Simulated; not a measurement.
## Turning moments in EuNbO₃

EuNbO₃ is taken as a measured crystal structure (space group Pm-3m), 5 atoms in the cell. Source: COD entry 1561463; the sample's temperature and pressure aren't taken into account, and it need not be the stable phase.

```
Eu Nb O
1.0
     4.02753    0.00000    0.00000
     0.00000    4.02753    0.00000
     0.00000    0.00000    4.02753
Eu Nb O
1 1 3
Direct
  0.50000 0.50000 0.50000
  0.00000 0.00000 0.00000
  0.50000 0.00000 0.00000
  0.00000 0.50000 0.00000
  0.00000 0.00000 0.50000
```

Numbers behind element symbols give the atom's place in this list.

Method: DFT, PBE, PAW, plane waves, scalar-relativistic.

```json
{
  "Plane-wave cutoff": "420 eV",
  "k-point mesh": "4×4×4 (Γ-centred)",
  "Occupations": "Fermi–Dirac smearing, 0.03 eV"
}
```

Site moments are integrals over atomic spheres and don't add up to the total.

Spin–orbit coupling is left out, so orbital moments of the f shell are missing. A semilocal functional without U tends to delocalise d and f electrons, and can give a metal where the real compound is an insulator. With one magnetic atom in the cell its copies can only be parallel; orders in a larger cell may lie lower.

The mesh is too coarse to rank close states of a metal with certainty: differences of some tens of meV/atom may change, at times in sign.

Spins are non-collinear (multicollinear form of the functional); moments are vectors (x, y, z) in μB. Without spin–orbit coupling a common rotation of all moments costs nothing, so only their relative directions matter.

A converged state need not be the lowest one of the cell; “lowest” counts the 8 runs made.

Launched as:
```sh
dft run input.yaml --threads 4 --pin off --max-ram 9216MiB --backend cpu --events-out ev --progress --plain --runs-dir out
```

Machine: 4 threads of Arm Neoverse V1, on a shared host.

A converged run took 9.9 to 16 s.

Q: Start Eu1 (0.00, 0.00, 7.00), Nb2 (0.00, 0.00, 1.00); parallel moments along z. What happens?

A: It converges in 22 iterations: sizes Eu1 6.79, Nb2 0.23 μB (all parallel), net moment 7.48 μB, no gap; 8.9 meV/atom above the lowest of 8 converged runs.

Q: Start Eu1 (2.38, -5.19, -4.05), Nb2 (0.56, -0.82, 0.12); moments in random directions, preconditioner LDOS. What happens?

A: It converges in 29 iterations: sizes Eu1 6.77, Nb2 0.23 μB (one large moment, small ones opposed), net moment 6.37 μB, no gap; none of the 8 converged runs lies measurably lower.
